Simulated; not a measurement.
# CaZnF4: the cell at several levels of theory

One table from this session's results is given with a row withheld; the runs are named, their logs left out.

Program: an electronic-structure code. PAW datasets, plane waves, zero pressure. No spin polarisation and no zero-point or thermal motion.

### Starting point

It is tetragonal, I4_1/a (No. 88); conventional cell a = 5.323 Å, c = 11.012 Å, 13.00 Å³ an atom. Near Ca stand 8 F at 2.31–2.42 Å; near Zn stand 4 F at 1.93 Å; near F stand 1 Zn at 1.93 Å and 2 Ca at 2.31–2.42 Å.

As a file:

```
Ca Zn F
1.0
    -2.66150    2.66150    5.50600
     2.66150   -2.66150    5.50600
     2.66150    2.66150   -5.50600
Ca Zn F
2 2 8
Direct
  0.50000 0.50000 0.00000
  0.25000 0.75000 0.50000
  0.00000 0.00000 0.00000
  0.75000 0.25000 0.50000
  0.25200 0.35700 0.42500
  0.10700 0.18200 0.60500
  0.93200 0.82700 0.57500
  0.57700 0.50200 0.39500
  0.49800 0.89300 0.07500
  0.64300 0.06800 0.89500
  0.81800 0.42300 0.92500
  0.17300 0.74800 0.10500
```

The first run:

input.yaml reads:

```yaml
crystal:
  lattice:
    - [-2.6615, 2.6615, 5.506]
    - [2.6615, -2.6615, 5.506]
    - [2.6615, 2.6615, -5.506]
  atoms:
    - { symbol: Ca, position: [0.5, 0.5, 0.0] }
    - { symbol: Ca, position: [0.25, 0.75, 0.5] }
    - { symbol: Zn, position: [0.0, 0.0, 0.0] }
    - { symbol: Zn, position: [0.75, 0.25, 0.5] }
    - { symbol: F, position: [0.252, 0.357, 0.425] }
    - { symbol: F, position: [0.107, 0.182, 0.605] }
    - { symbol: F, position: [0.932, 0.827, 0.575] }
    - { symbol: F, position: [0.577, 0.502, 0.395] }
    - { symbol: F, position: [0.498, 0.893, 0.075] }
    - { symbol: F, position: [0.643, 0.068, 0.895] }
    - { symbol: F, position: [0.818, 0.423, 0.925] }
    - { symbol: F, position: [0.173, 0.748, 0.105] }
kpoints:
  mp_grid: { grid: [6, 6, 6] }
hamiltonian:
  xc: pbe
scf:
  occupations: { method: fermi_dirac, width: 0.02 }
relax:
  f_tol: 0.005
  cell: {}
```

Run with:

```
dft run input.yaml --threads 4 --pin off --max-ram 7372MiB --backend cpu --events-out ev --progress --plain --runs-dir out
```

Steps of the session up to this table: Relaxing with PBE; Relaxation with r2SCAN; Relaxing with PBEsol; Relaxing with LDA.

One table of the session follows, with a row left open; its other results are not shown here.

```
 level  a (Å)   c (Å)  volume (Å³/atom)
   PBE  5.345  11.231            13.368
r2SCAN      ?       ?                 ?
PBEsol  5.251  10.993            12.628
   LDA  5.155  10.741            11.891
```

Q: Estimate the row for r2SCAN from the others.

As computed: a (Å): 5.257; c (Å): 10.987; volume (Å³/atom): 12.650. In the column «a (Å)» it lies between PBEsol (5.251) and PBE (5.345).

In words: The first relaxation changed the volume by +2.8 % from the start. LDA gives the smallest cell and PBE the largest; they differ by 12.4 % in volume, a mean of 4.0 % in length.

Wall times with 12 atoms in the input: PBEsol relaxation, 71 s; PBE relaxation, 91 s; LDA relaxation, 96 s; r2SCAN relaxation, 2.7 min. They ran on 4 threads of Arm Neoverse N1. The times give a sense of scale, and aren't a controlled comparison. The hosts were shared, so the times are rough. The program was a development build.
